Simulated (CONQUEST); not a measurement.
# BP under changes of volume

One of the cells (11.682 Å³/atom); the others are scaled copies at fixed shape and fractional positions:

```xyz
4
Lattice="3.2089 0.0000 0.0000 0.0000 3.2089 0.0000 0.0000 0.0000 4.5380" Properties=species:S:1:pos:R:3 pbc="T T T"
P     0.0000    1.6044    1.1345
P     1.6044    0.0000    3.4035
B     0.0000    0.0000    0.0000
B     1.6044    1.6044    2.2690
```

- Program: CONQUEST 1.3
- Functional: PBE
- Potentials or basis: PseudoDojo NC PBE, DZP, grid of 32 × 32 × 48 points
- k mesh: 8 × 8 × 6
- Occupations: fermi-dirac, width 0.05 eV
- Spin: no spin polarisation

```tsv
volume (Å³/atom)	energy over the lowest point (meV/atom)	pressure (GPa)	gap on the mesh (eV)
10.981	42.72	15.1	1.15
11.214	23.72	10.9	1.18
11.448	10.60	7.1	1.21
11.682	2.83	3.6	1.23
11.915	0.00	0.3	1.26
12.149	?	?	?
```

Q: What does the run at 12.149 Å³/atom give?

A: Energy over the lowest point 1.80 meV/atom; pressure -2.7 GPa; gap on the mesh 1.28 eV.

Worked out: A Birch-Murnaghan fit of order 3 (a polynomial in V^(-2/3)) to the other rows has its minimum at 11.95 Å³/atom, just outside them, with B0 = V·E''(V) = 154 GPa and B' = 3.9. It gives 1.59 meV/atom at 12.149 Å³/atom, against the run's 1.80, and -dE/dV = -2.5 GPa, against -2.7. A straight line through the other rows of the gap, of slope 1.32 eV per unit of ln V, extrapolates to 1.29 eV, against the run's 1.28.

Energies are extrapolated to zero smearing.

Caveats: the basis of atomic orbitals isn't converged, which shifts pressures, moduli and gaps; the run breaks the cell's symmetry a little (some runs).

A mesh can miss the band edges.

Run times: 6 timed runs behind this (PBE equation of state) needed 54 to 59 s of wall time each (median 57 s), on one thread of Intel Xeon Platinum 8488C (Sapphire Rapids). Launch command: `Conquest`. The hosts were shared with other jobs.
